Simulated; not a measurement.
Geometry optimisation: input, command and trajectory.

```yaml
crystal:
  lattice:
    - [0.0, 3.5163470209, 3.5163470209]
    - [3.3883246779, 0.0640111715, 3.4523358494]
    - [3.3883246779, 3.4523358494, 0.0640111715]
  atoms:
    - { symbol: Li, position: [0.0003902566, -0.0003876655, -0.0003876655] }
    - { symbol: Li, position: [0.2496097434, 0.2503876655, 0.2503876655] }
    - { symbol: In, position: [0.4990179738, 0.5009776567, 0.5009776567] }
    - { symbol: In, position: [0.7509820262, 0.7490223433, 0.7490223433] }
basis:
  ecutwfc: 500
kpoints:
  mp_grid: { grid: [14, 14, 14] }
hamiltonian:
  xc: r2scan
scf:
  occupations: { method: gaussian, width: 0.1 }
output:
  forces: true
  stress: true
  eigenvalues: true
relax:
  adjacent_minimum: "off"
  f_tol: 0.008
  max_steps: 40
  cell: { stress_tol: 0.015, fix: [a, angles] }
```

```bash
dft run input.yaml --threads 1 --pin off --max-ram 2560MiB --backend cpu --events-out ev --progress --plain --runs-dir out
```

Method: DFT r2SCAN, scalar-relativistic, plane waves, PAW.

Of 4 frames 3 are shown, positions in Å and forces in eV/Å; the SCF threshold varies from step to step. Steps run on the plane waves of an earlier cell, with a Pulay correction in the pressure. The basis is chosen afresh for the last frame, the zero of the energies, and at times for earlier ones too; energy and pressure can step there, also at an unchanged geometry. Where two frames share a geometry here, they differ by under 2 meV/atom and 0.3 GPa. The mark taken_back stands on steps that the optimiser undid.

```xyz
4
Lattice="0.0000 3.5163 3.5163 3.3883 0.0640 3.4523 3.3883 3.4523 0.0640" Properties=species:S:1:pos:R:3:forces:R:3 pbc="T T T" step=1 free_energy_over_end_meV_per_atom=0.02 pressure_GPa=-0.50
Li   -0.0026    0.0000    0.0000   -0.0004    0.0000    0.0000
Li    1.6968    1.7582    1.7582    0.0004    0.0000    0.0000
In    3.3950    3.5163    3.5163    0.0237    0.0000    0.0000
In    5.0759    5.2745    5.2745   -0.0237    0.0000    0.0000
4
Lattice="-0.0002 3.5163 3.5163 3.3879 0.0641 3.4521 3.3879 3.4521 0.0641" Properties=species:S:1:pos:R:3:forces:R:3 pbc="T T T" step=2 free_energy_over_end_meV_per_atom=0.03 pressure_GPa=-0.50 taken_back
Li   -0.0045    0.0000    0.0000   -0.0010    0.0000    0.0000
Li    1.6984    1.7581    1.7581    0.0010    0.0000    0.0000
In    3.4018    3.5162    3.5162   -0.0309    0.0001    0.0001
In    5.0677    5.2744    5.2744    0.0309   -0.0001   -0.0001
4
Lattice="-0.0001 3.5163 3.5163 3.3881 0.0640 3.4522 3.3881 3.4522 0.0640" Properties=species:S:1:pos:R:3:forces:R:3 pbc="T T T" step=4 free_energy_over_end_meV_per_atom=0.00 pressure_GPa=-0.50
Li   -0.0038    0.0000    0.0000    0.0000    0.0000    0.0000
Li    1.6978    1.7582    1.7582    0.0000    0.0000    0.0000
In    3.3980    3.5163    3.5163    0.0000    0.0000    0.0000
In    5.0723    5.2745    5.2745    0.0000    0.0000    0.0000
```

Time: 4.9 min on 1 thread of Intel(R) Xeon(R) 6975P-C (Granite Rapids), with other jobs on the host, peak memory 1.7 GiB.